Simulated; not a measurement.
Charge transition levels of the Zr on the Sn site in SnO₂, term by term

Method: DFT PBE, scalar-relativistic, plane waves, PAW. Run with 420 eV cutoff, 2×2×2 k-mesh, shifted by half a step, Gaussian smearing of 0.01 eV, collinear spin in charge +1, -1 alone.

Host crystal, relaxed:

```yaml
crystal:
  lattice:
    - [4.82652, 0.00000, 0.00000]
    - [0.00000, 4.82837, 0.00000]
    - [0.00000, 0.00000, 3.23817]
  atoms:
    - { symbol: Sn, position: [0.50000, 0.50000, 0.50000] }
    - { symbol: Sn, position: [0.00000, 0.00000, 0.00000] }
    - { symbol: O, position: [0.30650, 0.30666, 0.00000] }
    - { symbol: O, position: [0.80650, 0.19334, 0.50000] }
    - { symbol: O, position: [0.19350, 0.80666, 0.50000] }
    - { symbol: O, position: [0.69350, 0.69334, 0.00000] }
```

The Zr on the Sn site was set at (0.500, 0.500, 0.500) of the host cell, in a supercell of 48 sites (604 Å³), relaxed at fixed cell in each charge q. The host's Kohn–Sham gap is 0.68 eV and its static dielectric constant 13.0 (mean). For each charge: the supercell's free energy over the neutral one with q electrons exchanged at the valence band top, F(q) − F(0) + qE_v; the image-charge term; and the term that aligns the potential far from the defect with the host's.

```json
{"q": "+1", "F(q) − F(0) + qE_v (eV)": "0.173", "image charge (eV)": "0.191", "alignment (eV)": "-0.058"}
{"q": "0", "F(q) − F(0) + qE_v (eV)": "0.000", "image charge (eV)": "0.000", "alignment (eV)": "0.000"}
{"q": "-1", "F(q) − F(0) + qE_v (eV)": "2.083", "image charge (eV)": "0.191", "alignment (eV)": "-0.147"}
```

Q: Add the terms and find the levels between neighbouring charges, ε(q/q′) = [A(q′) − A(q)]/(q − q′), with and without the two corrections.

A: A(q): 0.306 eV for +1, 0.000 eV for 0, 2.127 eV for -1.
```json
{"level": "(+1/0)", "corrected (eV over E_v)": "-0.31", "uncorrected (eV)": "-0.17"}
{"level": "(0/-1)", "corrected (eV over E_v)": "2.13", "uncorrected (eV)": "2.08"}
```

As a check, a point charge in a simple cubic cell of this volume has q²αe²/(2εL) = 0.186 q² eV (e² = 14.40 eV Å, α = 2.837, L = 8.45 Å); the shape of the real cell and the anisotropy of ε can change it somewhat. The term grows as q², so it pushes donor levels down and acceptor levels up.

Q: Which of these charges is lowest with the Fermi level at the valence band top, at mid-gap and at the conduction band bottom?

A: The line A(q) + qE_F that lies lowest gives the charge: 0 at E_F = 0.00 eV, 0 at E_F = 0.34 eV, 0 at E_F = 0.68 eV. (+1/0) and (0/-1) fall outside this Kohn–Sham gap, so the change of charge isn't reached within it; the real gap is usually wider and may hold a localised level, while a level that comes from a carrier in the host's bands only marks the band edge and moves with it. In charge +1, -1 the cell has partly filled levels, from a carrier spread over the host's bands, a defect level that the small cell broadens into a band, or a degenerate defect level that the symmetric start can't split, so the levels beside it are doubtful. In charge +1 the extra carrier may sit in the host's bands, sampled away from their edge; a term of -0.31 eV would put the level beside it at that edge (it also undoes corrections that don't apply to a spread carrier) and isn't included above. In charge -1 the extra carrier may sit in the host's bands, sampled away from their edge; a term of -1.45 eV would put the level beside it at that edge (it also undoes corrections that don't apply to a spread carrier) and isn't included above. Charges beyond those computed could lie lower near the band edges.

Q: The neutral defect forms at -5.07 eV with atoms taken from and returned to the elements. What are the formation energies at those three Fermi levels, and what share of sites would hold the defect at 1200 K with E_F at mid-gap, if the host still stood at that temperature?

A: E_f = E_f(0) + A(q) + qE_F = -5.07, -5.07, -5.07 eV. With E_f this low the dilute formula fails: it would go in as a solid solution, not as isolated defects, or these chemical potentials lie outside the host's range of stability. Both elements stand at their elemental potentials, a limit that the host or competing compounds often put out of reach. The small cell and the narrow Kohn–Sham gap leave errors of tenths of an eV or more.

Among the charges computed, neutral Zr is lowest throughout the Kohn–Sham gap, as expected for an isovalent substitution. Zr(IV) replaces Sn(IV) with an empty 4d shell, so it needs neither an electron nor a hole for compensation. The conduction band bottom of SnO₂ is mainly Sn 5s and lies low, whereas the Zr 4d states probably lie above it. An added electron then enters the host band rather than reducing Zr, and a hole goes to the mainly O 2p valence band. The outlying transition values are therefore no evidence of deep Zr donor or acceptor levels.

The gap of 0.68 eV is far below that known for this wide-gap oxide, mainly because the semilocal functional underestimates the separation between the O 2p and Sn 5s band edges.

The formation energy of -5.07 eV probably reflects chiefly the stronger affinity of Zr than of Sn for oxygen. Measured against ZrO₂ instead of Zr metal, much of this gain should vanish, so the value doesn't establish high solubility.

Time and hardware: 7 of the runs behind this (inputs of 2 to 48 atoms) took 6.6 s to 3.1 min of wall time each (median 39 s), on 1 to 4 threads of Arm Neoverse V1 (where recorded). Among them: PBE single point, 14 s on 4 threads; PBE relaxation (3 runs), 72 s to 3.1 min each on 4 threads. Launch command of the longest: `dft run input.yaml --threads 4 --pin off --max-ram 6144MiB --backend cpu --events-out ev --progress --plain --runs-dir out`. Each time covers all that its run computed. Some machines were shared, and the program was a development build.
